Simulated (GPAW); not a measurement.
Crystal: AlRh.

```xyz
2
Lattice="2.9773 0.0000 0.0000 0.0000 2.9773 0.0000 0.0000 0.0000 2.9773" Properties=species:S:1:pos:R:3 pbc="T T T"
Rh    1.4887    1.4887    1.4887
Al    0.0000    0.0000    0.0000
```

The cell comes from a database or a generator and needn't be the stable form of this composition.

- Program: GPAW 26.7.0
- Task: relaxation of cell and atoms
- Functional: LDA
- Potentials or basis: the program's PAW data sets (release 1.2.1) made for this functional
- Cutoff: 600 eV
- Basis: pw
- k mesh: 9 × 9 × 9
- Occupations: fermi-dirac, width 0.05 eV
- Spin: no spin polarisation
- Hubbard terms: Rh d U = 3 eV

At the start: pressure -8.0 GPa; volume 13.20 Å³/atom.

Q: Where does the relaxation end?

A: Over 4 steps the energy falls by 13.0 meV/atom and the volume is 12.69 Å³/atom (-3.8 %); space group Pm-3m (No. 221, to 0.05 Å).

Step by step:
```
step  energy change (eV)  largest force (eV/Å)  pressure (GPa)  volume (Å³)
   1              0.0000                0.0000           -8.00        26.39
   2             -0.0153                0.0000           -5.27        26.02
   3             -0.0260                0.0000            0.29        25.35
   4             -0.0260                0.0000           -0.01        25.38
```

Final structure:
```cif
data_structure
_symmetry_space_group_name_H-M 'P 1'
_symmetry_Int_Tables_number 1
_cell_length_a 2.9389
_cell_length_b 2.9389
_cell_length_c 2.9389
_cell_angle_alpha 90.000
_cell_angle_beta 90.000
_cell_angle_gamma 90.000
_cell_volume 25.38
loop_
_atom_site_label
_atom_site_type_symbol
_atom_site_fract_x
_atom_site_fract_y
_atom_site_fract_z
_atom_site_occupancy
Rh1 Rh 0.50000 0.50000 0.50000 1
Al1 Al 0.00000 0.00000 0.00000 1
```

Caveat: the real-space grid changes only in steps as the cell moves; U without spin polarisation on a metal has little footing; the U is typed as a test and isn't derived for this compound.

Time and hardware: the LDA+U cell relaxation behind this (2 atoms in its input) took 34 s on one thread of Arm Neoverse V2. The host was shared with other jobs, which can slow a run.
